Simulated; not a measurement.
# LiBr: the cell at several levels of theory, part 2 of 4

Plane waves. The steps go on from the part before.

**4. Relaxation with PBEsol**

It starts from the cell of step 2.

input.yaml

```yaml
crystal:
  lattice:
    - [4.1891533471, 0.0, 0.0]
    - [-2.0945766736, 3.627913219, 0.0]
    - [0.0, 0.0, 6.7504083495]
  atoms:
    - { symbol: Li, position: [0.6666666667, 0.3333333333, 0.8770560267] }
    - { symbol: Li, position: [0.3333333333, 0.6666666667, 0.3770560267] }
    - { symbol: Br, position: [0.6666666667, 0.3333333333, 0.4979419733] }
    - { symbol: Br, position: [0.3333333333, 0.6666666667, 0.9979419733] }
kpoints:
  mp_grid: { grid: [6, 6, 4] }
hamiltonian:
  xc: pbesol
scf:
  occupations: { method: fermi_dirac, width: 0.02 }
relax:
  f_tol: 0.005
  cell: {}
output:
  write_density: true
  write_potential: true
  elf: true
  volumetric_format: npy
```

Run with:

```console
> dft run input.yaml --threads 2 --pin off --max-ram 29491MiB --backend cpu --events-out ev --progress --plain --runs-dir out
```

The program printed:

```text
Engine: dft, x86_64-unknown-linux-gnu
Pseudopotentials: kind: paw
Pseudopotential: Li, paw, valence charge 3, recommended cutoff 420 eV (normal), Li.paw
Pseudopotential: Br, paw, valence charge 7, recommended cutoff 420 eV (normal), Br.paw
Functional definition: PBEsol
  exchange = pbesol_x
  correlation = pbesol_c
Crystal: 4 atoms, lattice volume = 102.592 Å³
Basis set: ecut = 420 eV, 1985 PW (Γ), exchange–correlation on 60×60×96 points (8 copies of the dense FFT grid, shifted against one another)
Bands: 14, of which v1, the nominal top of the filled ones, is band 10 counted from 1 (9 counted from 0)
Symmetry: 12 space group operations
Space group: P63mc (ITA 186), of the structure as read, at distance tolerance 4.7e-5 Å
k-points: 21 of 144 (time reversal used)
Non-local potential: Li, projectors of the file, l = 0: 3, l = 1: 2, l = 2: 1
Non-local potential: Br, projectors of the file, l = 0: 2, l = 1: 2, l = 2: 2
PAW form: soft (Blöchl's): semilocal exchange-correlation on the pseudo side does not see the compensation charge
PAW frozen core: Br, regenerated for the run's functional, and the local potential with it (the file was generated under x = pbe(κ = 0.804, μ = 0.2195149727645171), c = pbe(β = 0.06672455060314922))
PAW one-centre angular grid: Li, 110 points (default); XC on 64 Gauss nodes
PAW one-centre angular grid: Br, 110 points (default); XC on 64 Gauss nodes
Initial density: superposition of atomic densities (neutral atoms: chi_scale 0, normalization atom), corrected by the library's trained network
Initial wavefunctions: pseudopotential atomic-orbital guess
Functional: x = pbesol(κ = 0.804, μ = 0.12345679012345678), c = pbesol(β = 0.046)
SCF iter   1: F=—  HF=-5885.105434 eV  |F-HF|=—  |Δ(HF+E_count)|=         —  Δρ=1.53e-3  dr2=2.52e-3  ethr=1.77e-3  ⟨swp⟩=7.7  Hψ=1885  notcnv=0
preconditioner: auto → Resta (q_TF=auto, 2.078 Å⁻¹)  ε∞=2.6  [insulator: Δε(μ)=4.741 eV  Ē_g=11.424 eV  σ=0.020 eV  W_gap=1.00  n_scr=22 (ndim 8)  ℏωp=14.7 eV  f_vac=0.040  D(μ)=0.00/eV (n_scr^D=0)  ε∞_Penn≈2.6]
SCF iter   2: F=—  HF=-5885.104467 eV  |F-HF|=—  |Δ(HF+E_count)|=   9.68e-4  Δρ=7.66e-4  dr2=6.98e-4  ethr=1.26e-5  ⟨swp⟩=2.0  Hψ=754  notcnv=0
SCF iter   3: F=—  HF=-5885.104414 eV  |F-HF|=—  |Δ(HF+E_count)|=   5.30e-5  Δρ=1.65e-4  dr2=3.23e-5  ethr=3.49e-6  ⟨swp⟩=2.0  Hψ=580  notcnv=0
SCF iter   4: F=—  HF=-5885.104522 eV  |F-HF|=—  |Δ(HF+E_count)|=   1.08e-4  Δρ=4.41e-5  dr2=2.27e-6  ethr=1.61e-7  ⟨swp⟩=2.5  Hψ=455  notcnv=0
SCF iter   5: F=—  HF=-5885.104524 eV  |F-HF|=—  |Δ(HF+E_count)|=   1.45e-6  Δρ=1.60e-5  dr2=1.66e-7  ethr=1.14e-8  ⟨swp⟩=2.1  Hψ=427  notcnv=0
SCF iter   6: F=-5885.104524 eV  HF=-5885.104524 eV  |F-HF|=5.21e-8  |Δ(HF+E_count)|=   5.32e-7  Δρ=2.65e-6  dr2=1.22e-8  ethr=5.00e-10  ⟨swp⟩=9.0  Hψ=1837  notcnv=0
SCF 1 converged in 6 iterations: F = -5885.104524 eV  dr2 = 1.22e-8
relax step   1: F+E_penalty+E_count = -5885.10452416 eV  Δ(F+E_penalty+E_count) = +0.000e0 eV  max|allowed force component| = 1.585e-3 eV/Å  Δτ_max = 0.0000 Å  P = -0.859 GPa  Ω = 102.592 Å³  (6 SCF iters, dr2 threshold 1.00e-7 eV, accepted)
Crystal: 4 atoms, lattice volume = 99.253 Å³
Basis set: ecut = 420 eV, 1913 PW (Γ), exchange–correlation on 60×60×96 points (8 copies of the dense FFT grid, shifted against one another)
Initial density: handed on by an earlier stage of this run
Initial wavefunctions: those handed on with the density
iter 1 solved again at ethr=5.51e-6 eV; its pass at ethr=3.10e-3 eV (dr2=1.10e-3 eV) is discarded
SCF iter   1: F=—  HF=-5885.116926 eV  |F-HF|=—  |Δ(HF+E_count)|=         —  Δρ=7.83e-4  dr2=1.12e-3  ethr=5.51e-6  ⟨swp⟩=2.4  Hψ=2229  notcnv=0
preconditioner: auto → Resta (q_TF=auto, 2.089 Å⁻¹)  ε∞=2.7  [insulator: Δε(μ)=4.791 eV  Ē_g=11.518 eV  σ=0.020 eV  W_gap=1.00  n_scr=22 (ndim 8)  ℏωp=14.9 eV  f_vac=0.026  D(μ)=0.00/eV (n_scr^D=0)  ε∞_Penn≈2.7]
SCF iter   2: F=—  HF=-5885.116627 eV  |F-HF|=—  |Δ(HF+E_count)|=   2.99e-4  Δρ=4.38e-4  dr2=3.91e-4  ethr=5.51e-6  ⟨swp⟩=1.4  Hψ=343  notcnv=0
SCF iter   3: F=—  HF=-5885.116603 eV  |F-HF|=—  |Δ(HF+E_count)|=   2.44e-5  Δρ=8.06e-5  dr2=1.23e-5  ethr=1.95e-6  ⟨swp⟩=2.1  Hψ=435  notcnv=0
SCF iter   4: F=—  HF=-5885.116612 eV  |F-HF|=—  |Δ(HF+E_count)|=   9.51e-6  Δρ=2.57e-5  dr2=7.60e-7  ethr=6.13e-8  ⟨swp⟩=2.8  Hψ=508  notcnv=0
SCF iter   5: F=-5885.116614 eV  HF=-5885.116614 eV  |F-HF|=5.97e-8  |Δ(HF+E_count)|=   2.08e-6  Δρ=3.48e-6  dr2=1.65e-8  ethr=2.00e-9  ⟨swp⟩=9.7  Hψ=1947  notcnv=0
SCF 2 converged in 5 iterations: F = -5885.116614 eV  dr2 = 1.65e-8
relax step   2: F+E_penalty+E_count = -5885.11661442 eV  Δ(F+E_penalty+E_count) = -1.209e-2 eV  max|allowed force component| = 1.751e-3 eV/Å  Δτ_max = 0.0020 Å  P = -0.254 GPa  Ω = 99.253 Å³  energy of the carried Pulay correction = +2.216e-4 eV  (5 SCF iters, dr2 threshold 4.00e-7 eV, accepted)
Crystal: 4 atoms, lattice volume = 97.902 Å³
Basis set: ecut = 420 eV, 1907 PW (Γ), exchange–correlation on 60×60×96 points (8 copies of the dense FFT grid, shifted against one another)
iter 1 solved again at ethr=8.84e-7 eV; its pass at ethr=3.10e-3 eV (dr2=1.77e-4 eV) is discarded
SCF iter   1: F=—  HF=-5885.117744 eV  |F-HF|=—  |Δ(HF+E_count)|=         —  Δρ=3.38e-4  dr2=1.93e-4  ethr=8.84e-7  ⟨swp⟩=3.4  Hψ=2182  notcnv=0
preconditioner: auto → Resta (q_TF=auto, 2.094 Å⁻¹)  ε∞=2.7  [insulator: Δε(μ)=4.828 eV  Ē_g=11.569 eV  σ=0.020 eV  W_gap=1.00  n_scr=22 (ndim 8)  ℏωp=15.0 eV  f_vac=0.027  D(μ)=0.00/eV (n_scr^D=0)  ε∞_Penn≈2.7]
SCF iter   2: F=—  HF=-5885.117752 eV  |F-HF|=—  |Δ(HF+E_count)|=   8.27e-6  Δρ=1.93e-4  dr2=7.01e-5  ethr=8.84e-7  ⟨swp⟩=1.0  Hψ=294  notcnv=0
SCF iter   3: F=—  HF=-5885.117742 eV  |F-HF|=—  |Δ(HF+E_count)|=   1.03e-5  Δρ=3.06e-5  dr2=1.39e-6  ethr=3.50e-7  ⟨swp⟩=2.8  Hψ=521  notcnv=0
SCF iter   4: F=-5885.117744 eV  HF=-5885.117743 eV  |F-HF|=2.46e-7  |Δ(HF+E_count)|=   1.86e-6  Δρ=8.11e-6  dr2=9.33e-8  ethr=1.04e-9  ⟨swp⟩=9.0  Hψ=1914  notcnv=0
SCF 3 converged in 4 iterations: F = -5885.117744 eV  dr2 = 9.33e-8
relax step   3: F+E_penalty+E_count = -5885.11774362 eV  Δ(F+E_penalty+E_count) = -1.129e-3 eV  max|allowed force component| = 1.359e-3 eV/Å  Δτ_max = 0.0019 Å  P = +0.023 GPa  Ω = 97.902 Å³  energy of the carried Pulay correction = +3.133e-4 eV  (4 SCF iters, dr2 threshold 2.09e-7 eV, accepted)
Basis set: ecut = 420 eV, 1907 PW (Γ), exchange–correlation on 60×60×90 points (8 copies of the dense FFT grid, shifted against one another)
Initial wavefunctions: pseudopotential atomic-orbital guess (no wavefunctions were taken with the density)
iter 1 solved again at ethr=2.23e-7 eV; its pass at ethr=3.10e-3 eV (dr2=4.46e-5 eV) is discarded
SCF iter   1: F=—  HF=-5885.117387 eV  |F-HF|=—  |Δ(HF+E_count)|=         —  Δρ=2.82e-5  dr2=1.99e-7  ethr=2.23e-7  ⟨swp⟩=3.4  Hψ=2759  notcnv=0
preconditioner: auto → Resta (q_TF=auto, 2.094 Å⁻¹)  ε∞=2.7  [insulator: Δε(μ)=4.834 eV  Ē_g=11.575 eV  σ=0.020 eV  W_gap=1.00  n_scr=22 (ndim 8)  ℏωp=15.0 eV  f_vac=0.028  D(μ)=0.00/eV (n_scr^D=0)  ε∞_Penn≈2.7]
SCF iter   2: F=—  HF=-5885.117399 eV  |F-HF|=—  |Δ(HF+E_count)|=   1.21e-5  Δρ=1.54e-5  dr2=7.14e-8  ethr=9.96e-10  ⟨swp⟩=2.2  Hψ=505  notcnv=0
SCF iter   3: F=—  HF=-5885.117399 eV  |F-HF|=—  |Δ(HF+E_count)|=   2.69e-7  Δρ=1.31e-6  dr2=3.13e-9  ethr=3.57e-10  ⟨swp⟩=2.0  Hψ=426  notcnv=0
SCF iter   4: F=—  HF=-5885.117399 eV  |F-HF|=—  |Δ(HF+E_count)|=   9.00e-9  Δρ=4.29e-7  dr2=2.82e-10  ethr=1.56e-11  ⟨swp⟩=2.2  Hψ=429  notcnv=0
SCF iter   5: F=-5885.117399 eV  HF=-5885.117399 eV  |F-HF|=9.09e-12  |Δ(HF+E_count)|=  8.93e-10  Δρ=6.98e-8  dr2=2.90e-12  ethr=1.00e-12  ⟨swp⟩=7.1  Hψ=1494  notcnv=0
SCF 4 converged in 5 iterations: F = -5885.117399 eV  dr2 = 2.90e-12
relax step   4: F+E_penalty+E_count = -5885.11739909 eV  Δ(F+E_penalty+E_count) = +3.445e-4 eV  max|allowed force component| = 1.352e-3 eV/Å  Δτ_max = 0.0000 Å  P = +0.025 GPa  Ω = 97.902 Å³  stress off target by 3.49e-2 GPa  SCF on the basis re-selected at this cell (its energy is not comparable with the rows above)  (5 SCF iters)
basis re-selected at this cell: Δ(F+E_penalty+E_count) = +3.445e-4 eV, ΔP = +0.002 GPa vs the last step (what re-selecting the basis moved, of the pressure what is left beyond the Pulay correction that the steps carried, after the strain that the cell walked since its last selection, with what the two solves' SCF thresholds leave and, on support functions, any second-order correction that the steps lacked; it is no measure of the basis error at this ecutwfc). The dense FFT grid was sized anew with the basis: this SCF ran on 30×30×45 points, the steps before it on 30×30×48, so part of this shift can come from that change (see relax.cell in the input reference). This SCF's stress stands 3.49e-2 GPa from its target on what of the cell is left free (relax.cell.stress_tol is 5.00e-2 GPa) and its largest allowed force component is 1.35e-3 eV/Å (relax.f_tol is 5.00e-3 eV/Å): within both
SCF converged after 5 iterations
Free energy (F): -5885.117399 eV
Harris-Foulkes:  -5885.117399 eV  (|F-HF|=9.09e-12)
Internal energy: -5885.117399 eV  (E = F + TS)
E sigma→0 (E₀):  -5885.117399 eV
Fermi energy:    2.732842 eV
--- Per-component energies (eV) ---
  E_band       = -229.175463
  E_kinetic    = 311.939084
  E_local      = -747.193668  (includes V_loc(G=0)·N_el)
  E_nonlocal   = 75.143752
  E_hartree    = 207.215664
  E_xc         = -545.592687
  E_vxc        = -236.806267  (∫ρ·V_xc dr)
  E_paw        = -4444.822894  (= ΣΔE_a)
  E_vpaw       = -46.689715  (= ΣTr[D̂ρ^β])
  E_aug_tail   = 0.000042  (compensation charges beyond the density's cutoff)
  E_ewald      = -741.991232
  E_core_change = 0.184541  (= ΣΔE_core)
  E_smearing   = -0.000000  (= −TS)
  E_closure    = 0.000000  (closes the sum)
  Σ components = -5885.117399   (vs F -5885.117399, Δ=0.00e0)
--- Forces (eV/Å), atoms counted from 1 ---
  atom   1  Li    -0.00000000     0.00000000     0.00135337
  atom   2  Li     0.00000000    -0.00000000     0.00135337
  atom   3  Br     0.00000000     0.00000000    -0.00135058
  atom   4  Br    -0.00000000     0.00000000    -0.00135058
  max |Σ_I F_I| component: 5.57e-6 eV/Å
--- Stress (GPa, compression-positive) ---
        0.034879      -0.000000       0.000000
       -0.000000       0.034879       0.000000
        0.000000       0.000000       0.005014
  P = ⅓ Tr σ = 0.0249 GPa (0.249 kbar)
--- Band table (eV; the first three rows and the last of 21) ---
  k-point 0: bands = ["-42.7179", "-42.7171", "-12.6511", "-12.3674", "-1.9550", "-0.1287", "-0.1287", "0.2401", "0.2401", "0.3146", "5.1490", "7.1346", "8.8680", "8.8680"]
  k-point 1: bands = ["-42.7177", "-42.7172", "-12.6120", "-12.4116", "-1.6919", "-0.1286", "-0.0772", "-0.0772", "0.1835", "0.1835", "5.6255", "7.0129", "8.8922", "8.8922"]
  k-point 2: bands = ["-42.7175", "-42.7175", "-12.5144", "-12.5144", "-0.9890", "-0.9890", "0.0507", "0.0507", "0.0507", "0.0507", "6.4966", "6.4966", "9.1069", "9.1069"]
  k-point 20: bands = ["-42.7169", "-42.7169", "-12.3284", "-12.3284", "-1.4048", "-1.4048", "-1.2481", "-1.2481", "-0.1582", "-0.1582", "7.6958", "7.6958", "8.1739", "8.1739"]
--- Relaxed structure (3 steps of the walk, 3 accepted, 1 SCFs on fresh bases) ---
  F+E_penalty+E_count = -5885.11739909 eV   max|allowed force component| = 1.352e-3 eV/Å   (the final SCF, on the basis selected at the relaxed cell)
  cell:  # Å, volume = 97.9015 Å³
    - [4.130926683652782, 2.8466225347816234e-11, 0.0]
    - [-2.0654633418510433, 3.5774874492000786, 0.0]
    - [0.0, 0.0, 6.624662312165436]
  atoms:
    - { symbol: Li, position: [0.6666666666666667, 0.33333333333333337, 0.8776423578651] }
    - { symbol: Li, position: [0.3333333333333333, 0.6666666666666667, 0.3776423578651001] }
    - { symbol: Br, position: [0.6666666666666667, 0.33333333333333337, 0.4973556421348999] }
    - { symbol: Br, position: [0.3333333333333333, 0.6666666666666667, 0.9973556421349] }
```

It took 4.4 s on 2 threads of AMD EPYC 7R13 (Zen 3), shared host; peak memory 0.52 GiB.

Ionic steps:

| step | energy change (meV/atom) | largest force (eV/Å) | pressure (GPa) | volume (Å³/atom) |
| --- | --- | --- | --- | --- |
| 1 | 0.0 | 0.0016 | -0.86 | 25.648 |
| 2 | -3.0 | 0.0018 | -0.25 | 24.813 |
| 3 | -3.3 | 0.0014 | 0.02 | 24.475 |
| 4 | -3.2 | 0.0014 | 0.02 | 24.475 |

Step 4 solves the same cell on a plane-wave basis chosen anew, so the energy can jump there without a move.

The table lists every geometry solved, with passes on a fresh basis, whose energies don't compare exactly with the rows above.

|  | before | after | change |
| --- | --- | --- | --- |
| a (Å) | 4.189 | 4.131 | -1.39 % |
| c (Å) | 6.750 | 6.625 | -1.86 % |
| volume (Å³/atom) | 25.648 | 24.475 | -4.57 % |
| shortest distance (Å) | 2.553 | 2.513 | -1.53 % |
| space group | P6_3mc | P6_3mc | same |

Density in a lattice plane of the grid's cell (edges 4.13 and 6.62 Å, at 0.333 of the third edge), which holds Li and Br.

Values in e/Å³, 12 rows by 8 columns:
```
0.14 0.21 0.19 0.11 0.15 4.23 2.04 0.08
0.06 0.08 0.07 0.05 0.11 3.55 1.69 0.05
0.03 0.02 0.02 0.03 0.06 0.12 0.10 0.05
0.05 0.02 0.02 0.07 0.24 0.45 0.39 0.17
0.11 0.03 0.04 0.20 0.80 1.17 1.15 0.54
0.18 0.05 0.07 0.32 1.10 0.23 0.66 0.88
0.14 0.04 0.06 0.23 0.86 1.11 1.14 0.60
0.06 0.03 0.03 0.09 0.24 0.43 0.38 0.18
0.03 0.03 0.03 0.03 0.05 0.07 0.06 0.04
0.05 0.07 0.06 0.04 0.02 0.02 0.02 0.03
0.11 0.18 0.17 0.09 0.04 0.02 0.02 0.05
0.18 0.29 0.27 0.14 0.06 0.05 0.05 0.08
```
Columns run along the first of these edges and rows up along the second, over one cell in 8 and 12 even steps from the bottom left corner. Atoms in the plane (fractional): Li at (0.67, 0.88), Br at (0.67, 0.50).

ELF in the same plane.

Ten even steps from '0' (0.00) to '9' (0.99):
```
77777620165104
67777510899402
35555200899501
12221000133000
00000001111110
00000136777752
30001468888876
51002688878887
62004788411688
73014787100388
73004788401688
62003788877888
31001578888876
10000135677653
00000001233210
01221000000000
34554200000001
56666420000013
67777631000024
77777641000015
```
Columns run along the first of these edges and rows up along the second, over one cell in 14 and 20 even steps from the bottom left corner. Atoms in the plane (fractional): Li at (0.67, 0.88), Br at (0.67, 0.50).

Both are smooth fields of the valence electrons: close to the nuclei they are not physical.

Maxima of ELF outside the ion cores: 0.90 in the shell around Br, 0.9 Å from Br.

[end of part 2 of 4]
